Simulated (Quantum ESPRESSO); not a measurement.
TePd under changes of volume

One of the cells (21.171 Å³/atom); the others are scaled copies at fixed shape and fractional positions:

```
Te Pd
1.0
     4.15210    0.00000    0.00000
    -2.07605    3.59582    0.00000
     0.00000    0.00000    5.67190
Te Pd
2 2
Direct
  0.66667 0.33333 0.75000
  0.33333 0.66667 0.25000
  0.00000 0.00000 0.50000
  0.00000 0.00000 0.00000
```

- Program: Quantum ESPRESSO 7.5
- Functional: SCAN
- Dispersion: rVV10
- Potentials or basis: SG15 PBE 1.2
- Cutoff: 952 eV
- Density cutoff: 3810 eV
- k mesh: 3 × 3 × 2
- Occupations: fermi-dirac, width 0.05 eV
- Spin: no spin polarisation

```csv
volume (Å³/atom),energy over the lowest point (meV/atom),pressure (GPa),largest force (eV/Å)
19.900,18.99,6.7,0.000
20.324,6.00,3.9,0.000
20.747,0.00,1.3,0.000
21.171,0.23,-1.1,0.002
21.594,?,?,?
22.018,16.80,-5.0,0.000
22.441,31.93,-6.6,0.000
```

Q: What does the run at 21.594 Å³/atom give?

A: Energy over the lowest point 6.02 meV/atom; pressure -3.1 GPa; largest force 0.001 eV/Å.

Worked out: A Birch-Murnaghan fit of order 3 (a polynomial in V^(-2/3)) to the other rows has its minimum at 20.94 Å³/atom with B0 = V·E''(V) = 111 GPa and B' = 4.7 at fixed shape and positions, which overstates the stiffness. It gives 6.03 meV/atom at 21.594 Å³/atom, against the run's 6.02, and -dE/dV = -3.2 GPa, against -3.1.

Energies are extrapolated to zero smearing.

Caveats: all runs use coarse meshes; the potentials were made for another functional, which shifts forces and pressure; pairwise dispersion overbinds metals, which lowers pressure and volume.

Cost: 7 timed runs behind this (inputs of 4 atoms) needed 2 to 2.2 min of wall time each (median 2.1 min), on 2 MPI ranks of Arm Neoverse V1. Launch command: `OMP_NUM_THREADS=1 mpirun -n 2 pw.x -in pw.in > pw.out`. The hosts were shared, so the times are rough.
